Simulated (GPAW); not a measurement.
Runs of GPAW 26.7.0 on Ru. Symmetry: P6_3/mmc, No. 194, hexagonal system. The conventional cell has a = 2.706 Å, b = 2.706 Å, c = 4.282 Å, α = 90.00°, β = 90.00°, γ = 120.00°. Ru (site symmetry -6m2) is surrounded by 12 Ru at 2.65 to 2.71 Å. 

```csv
task,level,potentials or basis,spin,cell,cutoff (eV),maxiter,optimizer,fmax,max steps,target pressure,other keys,gap on the mesh (eV),pressure (GPa),relaxed volume (Å³/atom)
relaxation of cell and atoms,mBEEF,"GPAW PAW data sets (gpaw-data 1.2.1), pw",off,relaxed to 1 GPa,600,150,LBFGS,0.05 eV/Å,100,1 GPa,-,none,1.3,-
single point,PBE,"GPAW PAW data sets (gpaw-data 1.2.1), pw",off,as given,500,50,-,-,-,-,"several, not listed",none,2.3,-
relaxation of cell and atoms,RPBE+D4,"the program's PAW data sets (release 1.2.1) made for this functional, pw",off,relaxed,600,150,BFGS,0.02 eV/Å,40,-,-,none,0.0,(a)
relaxation of cell and atoms,BLYP+D3(BJ),"PAW data sets generated in the run's folder for this functional, pw",off,relaxed,600,150,BFGS,0.02 eV/Å,40,-,-,none,0.1,13.50
relaxation of cell and atoms,r2SCAN,"GPAW PAW data sets (gpaw-data 1.2.1), pw",off,relaxed to -1 GPa,600,150,BFGS,0.01 eV/Å,100,-1 GPa,-,none,-1.1,-
band structure,revPBE,"the program's PAW data sets (release 1.2.1) made for this functional, pw","SOC, no magnetisation",as given,600,150,-,-,-,-,-,-,6.8,-
relaxation of cell and atoms,PBE,"GPAW PAW data sets (gpaw-data 1.2.1), pw",off,relaxed,600,150,BFGS,0.01 eV/Å,40,-,-,none,0.0,(b)
```

Alike in all rows: k mesh 8 × 8 × 5; smearing fermi-dirac 0.05 eV.

Estimate the missing entries.

(a) 13.44; (b) 13.71.

Caveats: the real-space grid changes only in steps as the cell moves (some runs); the PAW data sets were made with another functional, which shifts forces and pressure a little (some runs); pairwise dispersion overbinds metals, which lowers pressure and volume (some runs); the cutoff is short for stress and forces, so pressures can be off by a GPa or more (some runs); spin-orbit coupling was added after a scalar SCF, so levels and gaps hold it while energy, forces, pressure and moments don't (some runs); this program's spin-orbit splittings come out too wide for heavy elements (some runs).

A k mesh can miss the band edges, and rows without SOC leave out spin-orbit coupling on Ru.

A gap of «none» marks a metal or a gap under the smearing width.

Wall times with 2 atoms in the input: PBE single point, 15 s; revPBE band structure, 26 s; BLYP+D3(BJ) cell relaxation, 28 s; RPBE+D4 cell relaxation, 45 s; PBE cell relaxation, 60 s; mBEEF cell relaxation, 3.2 min; r2SCAN cell relaxation, 3.5 min. They ran on one thread of Arm Neoverse V1 or Arm Neoverse V2. Each time covers all that its run computed. The hosts were shared with other jobs, which can slow a run.
